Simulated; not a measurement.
# Cu, Cu31 defect cell: relaxing cell and atoms, single point and relaxing the atoms

Aim: for Cu, Cu31 defect cell, 3 runs in a chain (relaxing cell and atoms, single point and relaxing the atoms).

Method: DFT PBE, scalar-relativistic, plane waves, PAW.

**Experimental background.**

“Multiple origins of extra electron diffractions in fcc metals”, 2023, arxiv:2311.10326 quotes, for a bulk crystal of Cu at 300 K: lattice constant a 3.615 Å.

How close the calculation comes is told below.

### 1 The structure to begin with

It takes space group Fm-3m (No. 225, cubic). The conventional cell has a = 3.610 Å, b = 3.610 Å, c = 3.610 Å, α = 90.00°, β = 90.00°, γ = 90.00°. Cu (site symmetry m-3m) is surrounded by 12 Cu at 2.55 Å.

As a file:

```
CELL_PARAMETERS angstrom
0.00000 1.80500 1.80500
1.80500 0.00000 1.80500
1.80500 1.80500 0.00000
ATOMIC_POSITIONS crystal
Cu 0.00000 0.00000 0.00000
```

### 2 Relaxing cell and atoms: Cu, no spin

Contents of input.yaml:

```yaml
crystal:
  lattice:
    - [0.0, 1.805, 1.805]
    - [1.805, 0.0, 1.805]
    - [1.805, 1.805, 0.0]
  atoms:
    - { symbol: Cu, position: [0.0, 0.0, 0.0] }
scf:
  occupations: { method: gaussian, width: 0.1 }
output:
  forces: true
  stress: true
  eigenvalues: true
  write_density: true
  write_potential: true
  elf: true
  volumetric_format: npy
kpoints:
  mp_grid: { grid: [38, 38, 38] }
hamiltonian:
  xc: pbe
relax:
  f_tol: 0.003
  max_steps: 60
  cell: { stress_tol: 0.02 }
```

Launch:

```bash
> dft run input.yaml --threads 8 --pin off --max-ram 24576MiB --backend cpu --events-out ev --progress --plain --runs-dir out
```

The log of the run:

```text
Warning: RAYON_NUM_THREADS=8 ignored (pool sized by the plan → 8); use --threads N
Engine: dft, x86_64-unknown-linux-gnu
Pseudopotentials: kind: paw
Pseudopotential: Cu, paw, valence charge 19, recommended cutoff 420 eV (normal), Cu.paw
Functional definition: PBE
  parameter kappa = 0.804
  parameter beta = 0.06672455060314922
  exchange = pbe_x(kappa = kappa, mu = beta*pi^2/3)
  correlation = pbe_c(beta = beta)
Crystal: 1 atoms, lattice volume = 11.761 Å³
Basis set: ecut = 420 eV, 259 PW (Γ), exchange–correlation on 36×36×36 points (8 copies of the dense FFT grid, shifted against one another)
Bands: 14, of which v1, the nominal top of the filled ones, is band 10 counted from 1 (9 counted from 0)
Symmetry: 48 space group operations
Space group: Fm-3m (ITA 225), of the structure as read, at distance tolerance 2.3e-5 Å
k-points: 1440 of 54872
Non-local potential: Cu, projectors of the file, l = 0: 3, l = 1: 2, l = 2: 3, l = 3: 1
PAW form: soft (Blöchl's): semilocal exchange-correlation on the pseudo side does not see the compensation charge
PAW one-centre angular grid: Cu, 590 points (default); XC on 64 Gauss nodes
Initial density: superposition of atomic densities (neutral atoms: chi_scale 0, normalization atom), corrected by the library's trained network
Initial wavefunctions: pseudopotential atomic-orbital guess
Functional: x = pbe(κ = 0.804, μ = 0.2195149727645171), c = pbe(β = 0.06672455060314922)
SCF iter   1: F=—  HF=-6625.173455 eV  |F-HF|=—  |Δ(HF+E_count)|=         —  Δρ=7.71e-4  dr2=2.02e-5  ethr=1.77e-3  ⟨swp⟩=5.3  Hψ=100585  notcnv=0
preconditioner: auto → none  [metal: Δε(μ)=0.009 eV  Ē_g=17.087 eV  σ=0.100 eV  W_gap=0.05  n_scr=0 (ndim 8)  ℏωp=35.9 eV  f_vac=0.000  D(μ)=0.30/eV (n_scr^D=0)]
SCF iter   2: F=—  HF=-6625.173578 eV  |F-HF|=—  |Δ(HF+E_count)|=   1.23e-4  Δρ=3.78e-4  dr2=4.14e-6  ethr=1.06e-7  ⟨swp⟩=3.0  Hψ=50185  notcnv=0
SCF iter   3: F=—  HF=-6625.173592 eV  |F-HF|=—  |Δ(HF+E_count)|=   1.41e-5  Δρ=7.23e-5  dr2=1.68e-7  ethr=2.18e-8  ⟨swp⟩=2.0  Hψ=27032  notcnv=0
iter 4 did not close the SCF: its close was put off for the readings that it lacked (scf_convergence_deferred on its scf_iter line)
SCF iter   4: F=-6625.173592 eV  HF=-6625.173592 eV  |F-HF|=8.14e-9  |Δ(HF+E_count)|=   2.58e-7  Δρ=2.85e-5  dr2=4.04e-8  ethr=8.82e-10  ⟨swp⟩=2.5  Hψ=32052  notcnv=0
iter 5 did not close the SCF: its close was put off for the readings that it lacked (scf_convergence_deferred on its scf_iter line)
SCF iter   5: F=-6625.173592 eV  HF=-6625.173592 eV  |F-HF|=7.04e-10  |Δ(HF+E_count)|=   2.69e-8  Δρ=2.17e-6  dr2=1.31e-10  ethr=2.13e-10  ⟨swp⟩=2.0  Hψ=27033  notcnv=0
SCF iter   6: F=-6625.173592 eV  HF=-6625.173592 eV  |F-HF|=1.82e-12  |Δ(HF+E_count)|=  1.78e-10  Δρ=8.23e-8  dr2=4.33e-13  ethr=1.00e-12  ⟨swp⟩=4.8  Hψ=100553  notcnv=0
SCF 1 converged in 6 iterations: F = -6625.173592 eV  dr2 = 4.33e-13
relax step   1: F+E_penalty+E_count = -6625.17359224 eV  Δ(F+E_penalty+E_count) = +0.000e0 eV  max|allowed force component| = 0.000e0 eV/Å  Δτ_max = 0.0000 Å  P = +2.353 GPa  Ω = 11.761 Å³  (6 SCF iters, accepted)
Crystal: 1 atoms, lattice volume = 11.855 Å³
Initial density: handed on by an earlier stage of this run
Initial wavefunctions: those handed on with the density
iter 1 solved again at ethr=3.57e-6 eV; its pass at ethr=3.10e-3 eV (dr2=6.78e-4 eV) is discarded
SCF iter   1: F=—  HF=-6625.174697 eV  |F-HF|=—  |Δ(HF+E_count)|=         —  Δρ=2.99e-3  dr2=6.78e-4  ethr=3.57e-6  ⟨swp⟩=1.8  Hψ=119566  notcnv=0
preconditioner: auto → none  [metal: Δε(μ)=0.009 eV  Ē_g=17.009 eV  σ=0.100 eV  W_gap=0.05  n_scr=0 (ndim 8)  ℏωp=35.8 eV  f_vac=0.000  D(μ)=0.31/eV (n_scr^D=0)]
SCF iter   2: F=—  HF=-6625.174558 eV  |F-HF|=—  |Δ(HF+E_count)|=   1.39e-4  Δρ=2.34e-4  dr2=3.92e-6  ethr=3.57e-6  ⟨swp⟩=2.2  Hψ=27647  notcnv=0
SCF iter   3: F=—  HF=-6625.174547 eV  |F-HF|=—  |Δ(HF+E_count)|=   1.07e-5  Δρ=1.64e-4  dr2=2.69e-6  ethr=2.06e-8  ⟨swp⟩=2.4  Hψ=32960  notcnv=0
iter 4 did not close the SCF: its close was put off for the readings that it lacked (scf_convergence_deferred on its scf_iter line)
SCF iter   4: F=-6625.174546 eV  HF=-6625.174546 eV  |F-HF|=2.41e-8  |Δ(HF+E_count)|=   7.09e-7  Δρ=1.87e-5  dr2=1.02e-8  ethr=1.42e-8  ⟨swp⟩=2.3  Hψ=28350  notcnv=0
iter 5 did not close the SCF: its close was put off for the readings that it lacked (scf_convergence_deferred on its scf_iter line)
SCF iter   5: F=-6625.174546 eV  HF=-6625.174546 eV  |F-HF|=1.73e-11  |Δ(HF+E_count)|=   3.39e-8  Δρ=6.77e-7  dr2=4.37e-11  ethr=5.35e-11  ⟨swp⟩=2.0  Hψ=33916  notcnv=0
SCF iter   6: F=-6625.174546 eV  HF=-6625.174546 eV  |F-HF|=1.82e-12  |Δ(HF+E_count)|=  6.37e-12  Δρ=8.51e-8  dr2=4.89e-13  ethr=1.00e-12  ⟨swp⟩=4.0  Hψ=83303  notcnv=0
SCF 2 converged in 6 iterations: F = -6625.174546 eV  dr2 = 4.89e-13
relax step   2: F+E_penalty+E_count = -6625.17454649 eV  Δ(F+E_penalty+E_count) = -9.543e-4 eV  max|allowed force component| = 0.000e0 eV/Å  Δτ_max = 0.0000 Å  P = +1.174 GPa  Ω = 11.855 Å³  energy of the carried Pulay correction = -7.417e-5 eV  (6 SCF iters, accepted)
Crystal: 1 atoms, lattice volume = 11.950 Å³
iter 1 solved again at ethr=3.62e-6 eV; its pass at ethr=3.10e-3 eV (dr2=6.87e-4 eV) is discarded
SCF iter   1: F=—  HF=-6625.174979 eV  |F-HF|=—  |Δ(HF+E_count)|=         —  Δρ=3.00e-3  dr2=6.92e-4  ethr=3.62e-6  ⟨swp⟩=1.9  Hψ=120700  notcnv=0
preconditioner: auto → none  [metal: Δε(μ)=0.008 eV  Ē_g=16.915 eV  σ=0.100 eV  W_gap=0.04  n_scr=0 (ndim 8)  ℏωp=35.6 eV  f_vac=0.000  D(μ)=0.31/eV (n_scr^D=0)]
SCF iter   2: F=—  HF=-6625.174838 eV  |F-HF|=—  |Δ(HF+E_count)|=   1.41e-4  Δρ=2.33e-4  dr2=4.06e-6  ethr=3.62e-6  ⟨swp⟩=2.2  Hψ=27643  notcnv=0
SCF iter   3: F=—  HF=-6625.174828 eV  |F-HF|=—  |Δ(HF+E_count)|=   9.27e-6  Δρ=1.65e-4  dr2=2.74e-6  ethr=2.14e-8  ⟨swp⟩=2.4  Hψ=33030  notcnv=0
iter 4 did not close the SCF: its close was put off for the readings that it lacked (scf_convergence_deferred on its scf_iter line)
SCF iter   4: F=-6625.174828 eV  HF=-6625.174828 eV  |F-HF|=2.22e-8  |Δ(HF+E_count)|=   7.33e-7  Δρ=1.80e-5  dr2=9.81e-9  ethr=1.44e-8  ⟨swp⟩=2.2  Hψ=28267  notcnv=0
iter 5 did not close the SCF: its close was put off for the readings that it lacked (scf_convergence_deferred on its scf_iter line)
SCF iter   5: F=-6625.174828 eV  HF=-6625.174828 eV  |F-HF|=9.09e-13  |Δ(HF+E_count)|=   3.19e-8  Δρ=6.21e-7  dr2=3.11e-11  ethr=5.16e-11  ⟨swp⟩=2.0  Hψ=33898  notcnv=0
SCF iter   6: F=-6625.174828 eV  HF=-6625.174828 eV  |F-HF|=9.09e-13  |Δ(HF+E_count)|=  1.18e-11  Δρ=8.26e-8  dr2=4.49e-13  ethr=1.00e-12  ⟨swp⟩=4.0  Hψ=82843  notcnv=0
SCF 3 converged in 6 iterations: F = -6625.174828 eV  dr2 = 4.49e-13
relax step   3: F+E_penalty+E_count = -6625.17482755 eV  Δ(F+E_penalty+E_count) = -2.811e-4 eV  max|allowed force component| = 0.000e0 eV/Å  Δτ_max = 0.0000 Å  P = +0.037 GPa  Ω = 11.950 Å³  energy of the carried Pulay correction = -1.486e-4 eV  (6 SCF iters, accepted)
Crystal: 1 atoms, lattice volume = 11.953 Å³
iter 1 solved again at ethr=3.85e-9 eV; its pass at ethr=3.10e-3 eV (dr2=7.31e-7 eV) is discarded
SCF iter   1: F=—  HF=-6625.174827 eV  |F-HF|=—  |Δ(HF+E_count)|=         —  Δρ=9.77e-5  dr2=7.32e-7  ethr=3.85e-9  ⟨swp⟩=1.9  Hψ=120155  notcnv=0
preconditioner: auto → none  [metal: Δε(μ)=0.009 eV  Ē_g=16.895 eV  σ=0.100 eV  W_gap=0.05  n_scr=0 (ndim 8)  ℏωp=35.6 eV  f_vac=0.000  D(μ)=0.31/eV (n_scr^D=0)]
SCF iter   2: F=—  HF=-6625.174825 eV  |F-HF|=—  |Δ(HF+E_count)|=   1.01e-6  Δρ=7.55e-6  dr2=4.42e-9  ethr=3.85e-9  ⟨swp⟩=2.2  Hψ=27599  notcnv=0
iter 3 did not close the SCF: its close was put off for the readings that it lacked (scf_convergence_deferred on its scf_iter line)
SCF iter   3: F=-6625.174825 eV  HF=-6625.174825 eV  |F-HF|=1.80e-9  |Δ(HF+E_count)|=   5.75e-9  Δρ=5.34e-6  dr2=2.89e-9  ethr=2.33e-11  ⟨swp⟩=2.4  Hψ=32617  notcnv=0
iter 4 did not close the SCF: its close was put off for the readings that it lacked (scf_convergence_deferred on its scf_iter line)
SCF iter   4: F=-6625.174825 eV  HF=-6625.174825 eV  |F-HF|=2.00e-11  |Δ(HF+E_count)|=  7.71e-10  Δρ=5.71e-7  dr2=1.01e-11  ethr=1.52e-11  ⟨swp⟩=2.2  Hψ=28195  notcnv=0
iter 5 did not close the SCF: its close was put off for the readings that it lacked (scf_convergence_deferred on its scf_iter line)
SCF iter   5: F=-6625.174825 eV  HF=-6625.174825 eV  |F-HF|=9.09e-13  |Δ(HF+E_count)|=  3.18e-11  Δρ=1.94e-8  dr2=2.41e-14  ethr=1.00e-12  ⟨swp⟩=1.0  Hψ=20161  notcnv=0
SCF iter   6: F=-6625.174825 eV  HF=-6625.174825 eV  |F-HF|=0.00e0  |Δ(HF+E_count)|=  9.09e-13  Δρ=3.81e-9  dr2=5.62e-16  ethr=1.00e-12  ⟨swp⟩=3.0  Hψ=70822  notcnv=0
SCF 4 converged in 6 iterations: F = -6625.174825 eV  dr2 = 5.62e-16
relax step   4: F+E_penalty+E_count = -6625.17482549 eV  Δ(F+E_penalty+E_count) = +2.060e-6 eV  max|allowed force component| = 0.000e0 eV/Å  Δτ_max = 0.0000 Å  P = +0.001 GPa  Ω = 11.953 Å³  energy of the carried Pulay correction = -1.510e-4 eV  (6 SCF iters, accepted)
Initial wavefunctions: pseudopotential atomic-orbital guess (no wavefunctions were taken with the density)
iter 1 solved again at ethr=6.32e-9 eV; its pass at ethr=3.10e-3 eV (dr2=1.20e-6 eV) is discarded
SCF iter   1: F=—  HF=-6625.174800 eV  |F-HF|=—  |Δ(HF+E_count)|=         —  Δρ=6.91e-4  dr2=1.20e-6  ethr=6.32e-9  ⟨swp⟩=3.0  Hψ=161699  notcnv=0
preconditioner: auto → none  [metal: Δε(μ)=0.009 eV  Ē_g=16.894 eV  σ=0.100 eV  W_gap=0.05  n_scr=0 (ndim 8)  ℏωp=35.6 eV  f_vac=0.000  D(μ)=0.31/eV (n_scr^D=0)]
SCF iter   2: F=—  HF=-6625.174924 eV  |F-HF|=—  |Δ(HF+E_count)|=   1.24e-4  Δρ=3.46e-4  dr2=3.14e-7  ethr=6.29e-9  ⟨swp⟩=1.0  Hψ=20160  notcnv=0
SCF iter   3: F=—  HF=-6625.174966 eV  |F-HF|=—  |Δ(HF+E_count)|=   4.16e-5  Δρ=2.07e-5  dr2=1.55e-8  ethr=1.66e-9  ⟨swp⟩=1.2  Hψ=20384  notcnv=0
SCF iter   4: F=—  HF=-6625.174966 eV  |F-HF|=—  |Δ(HF+E_count)|=   5.91e-8  Δρ=2.11e-6  dr2=6.86e-11  ethr=8.17e-11  ⟨swp⟩=2.0  Hψ=27563  notcnv=0
iter 5 did not close the SCF: its close was put off for the readings that it lacked (scf_convergence_deferred on its scf_iter line)
SCF iter   5: F=-6625.174966 eV  HF=-6625.174966 eV  |F-HF|=2.73e-12  |Δ(HF+E_count)|=   1.14e-9  Δρ=1.80e-7  dr2=1.35e-12  ethr=1.00e-12  ⟨swp⟩=1.9  Hψ=26492  notcnv=0
SCF iter   6: F=-6625.174966 eV  HF=-6625.174966 eV  |F-HF|=3.64e-12  |Δ(HF+E_count)|=  1.82e-12  Δρ=1.01e-8  dr2=2.27e-15  ethr=1.00e-12  ⟨swp⟩=3.2  Hψ=74254  notcnv=0
SCF 5 converged in 6 iterations: F = -6625.174966 eV  dr2 = 2.27e-15
relax step   5: F+E_penalty+E_count = -6625.17496610 eV  Δ(F+E_penalty+E_count) = -1.406e-4 eV  max|allowed force component| = 0.000e0 eV/Å  Δτ_max = 0.0000 Å  P = -0.019 GPa  Ω = 11.953 Å³  stress off target by 1.95e-2 GPa  SCF on the basis re-selected at this cell (its energy is not comparable with the rows above)  (6 SCF iters)
basis re-selected at this cell: Δ(F+E_penalty+E_count) = -1.406e-4 eV, ΔP = -0.020 GPa vs the last step (what re-selecting the basis moved, of the pressure what is left beyond the Pulay correction that the steps carried, after the strain that the cell walked since its last selection, with what the two solves' SCF thresholds leave and, on support functions, any second-order correction that the steps lacked; it is no measure of the basis error at this ecutwfc). This SCF's stress stands 1.95e-2 GPa from its target on what of the cell is left free (relax.cell.stress_tol is 2.00e-2 GPa) and its largest allowed force component is 0.00e0 eV/Å (relax.f_tol is 3.00e-3 eV/Å): within both
SCF converged after 6 iterations
Free energy (F): -6625.174966 eV
Harris-Foulkes:  -6625.174966 eV  (|F-HF|=3.64e-12)
Internal energy: -6625.173406 eV  (E = F + TS)
E sigma→0 (E₀):  -6625.174186 eV
Entropy (-TS):   -0.001560 eV (-1.560 meV/atom)
Fermi energy:    16.539612 eV
--- Per-component energies (eV) ---
  E_band       = -363.638063
  E_kinetic    = 299.793078
  E_local      = -4072.372720  (includes V_loc(G=0)·N_el)
  E_nonlocal   = 389.873828
  E_hartree    = 1793.250814
  E_xc         = -89.486612
  E_vxc        = -115.475685  (∫ρ·V_xc dr)
  E_paw        = -1662.939856  (= ΣΔE_a)
  E_vpaw       = -451.958433  (= ΣTr[D̂ρ^β])
  E_aug_tail   = 0.000244  (compensation charges beyond the density's cutoff)
  E_ewald      = -3283.292182
  E_smearing   = -0.001560  (= −TS)
  E_closure    = 0.000000  (closes the sum)
  Σ components = -6625.174966   (vs F -6625.174966, Δ=0.00e0)
--- Forces (eV/Å), atoms counted from 1 ---
  atom   1  Cu     0.00000000     0.00000000    -0.00000000
  max |Σ_I F_I| component: 6.16e-32 eV/Å
--- Stress (GPa, compression-positive) ---
       -0.019476       0.000000       0.000000
        0.000000      -0.019476      -0.000000
        0.000000      -0.000000      -0.019476
  P = ⅓ Tr σ = -0.0195 GPa (-0.195 kbar)
--- Band table (eV; the first three rows and the last of 1440) ---
  k-point 0: bands = ["-96.0380", "-53.3526", "-53.3526", "-53.3526", "7.1920", "13.5435", "13.5435", "13.5435", "14.3612", "14.3612", "39.0203", "41.4284", "41.4284", "41.4284"]
  k-point 1: bands = ["-96.0379", "-53.3533", "-53.3527", "-53.3527", "7.2171", "13.5381", "13.5484", "13.5484", "14.3592", "14.3592", "38.9064", "40.9257", "41.3343", "41.3343"]
  k-point 2: bands = ["-96.0376", "-53.3554", "-53.3531", "-53.3531", "7.2923", "13.5221", "13.5627", "13.5627", "14.3536", "14.3536", "38.4173", "40.1955", "41.0975", "41.0975"]
  k-point 1439: bands = ["-96.0207", "-53.4234", "-53.4186", "-53.3925", "12.4286", "12.9433", "13.1327", "14.3248", "15.0695", "22.2811", "23.0145", "24.6922", "25.2242", "43.7328"]
--- Relaxed structure (4 steps of the walk, 4 accepted, 1 SCFs on fresh bases) ---
  F+E_penalty+E_count = -6625.17496610 eV   max|allowed force component| = 0.000e0 eV/Å   (the final SCF, on the basis selected at the relaxed cell)
  cell:  # Å, volume = 11.9530 Å³
    - [-1.9490800414676455e-34, 1.8147456048083563, 1.8147456048083563]
    - [1.8147456048083563, 2.7123906565518096e-34, 1.8147456048083563]
    - [1.8147456048083563, 1.8147456048083563, 8.877093463560286e-35]
  atoms:
    - { symbol: Cu, position: [0.0, 0.0, 0.0] }
```

It took 23 s on 8 threads of Intel Xeon Platinum 8259CL at 2.50GHz (Skylake/Cascade Lake), shared host; peak memory 0.68 GiB.

Relaxation path:

```
step  energy from step 1 (eV/cell)  largest force component (eV/Å)  pressure (GPa)  volume (Å³)
   1                        0.0000                          0.0000            2.35        11.76
   2                       -0.0010                          0.0000            1.17        11.86
   3                       -0.0012                          0.0000            0.04        11.95
   4                       -0.0012                          0.0000            0.00        11.95
   5                       -0.0014                          0.0000           -0.02        11.95
```

Step 1 is the start. Step 5 repeats the geometry before it on a plane-wave basis chosen anew for that cell, so its energy need not be comparable with the rows above.

Lengths and angles in the start's conventional setting:

|  | before | after | change |
| --- | --- | --- | --- |
| a (Å) | 3.610 | 3.629 | +0.5 % |
| b (Å) | 3.610 | 3.629 | +0.5 % |
| c (Å) | 3.610 | 3.629 | +0.5 % |
| volume (Å³/atom) | 11.76 | 11.95 | +1.6 % |
| shortest distance (Å) | 2.553 | 2.566 | +0.5 % |
| space group (0.01 Å) | Fm-3m | Fm-3m | same |

Forces and stress were held to the start's 48 operations: a distortion of lower symmetry was not tested.

Axes a, b and c in the maps are those of this run's conventional cell (a, b, c = 3.629, 3.629, 3.629 Å).

Density in a lattice plane of the grid's cell (edges 3.63 and 3.63 Å, at 0.000 of the third edge), which holds Cu.

Ten even steps from ' ' (0.15 e/Å³) to '@' (70.06 e/Å³):
```
**++--..                                  ..--++
--::..                                      ..::
..                                              
                                                
                                                
                                                
                        ..                      
                    ..::--::..                  
                  ..--++**++--..                
                  ..==##@@##==..                
                  ..--++**++--..                
                    ..::--::..                  
                        ..                      
                                                
                                                
                                                
..                                              
--::..                                      ..::
**++--..                                  ..--++
@@##==..                                  ..==##
```
Columns run along the first of these edges and rows up along the second, over one cell in 24 and 20 even steps from the bottom left corner. Atoms in the plane (fractional): Cu at (0.00, 0.00), Cu at (0.50, 0.50).

ELF in the same plane.

Ten even steps from ' ' (0.17) to '@' (0.93):
```
@@##++::                                  ::++##
++==--..                                  ..--==
::....                                      ....
                                                
                                                
                                                
                    ....::....                  
                  ..--==++==--..                
                  ::++##@@##++::                
                ..--**@@@@@@**--..              
                  ::++##@@##++::                
                  ..--==++==--..                
                    ....::....                  
                                                
                                                
                                                
::....                                      ....
++==--..                                  ..--==
@@##++::                                  ::++##
@@@@**--..                              ..--**@@
```
Columns run along the first of these edges and rows up along the second, over one cell in 24 and 20 even steps from the bottom left corner. Atoms in the plane (fractional): Cu at (0.00, 0.00), Cu at (0.50, 0.50).

Both are smooth fields of the valence electrons: close to the nuclei they are not physical.

(Part 1 of 2 ends here.)
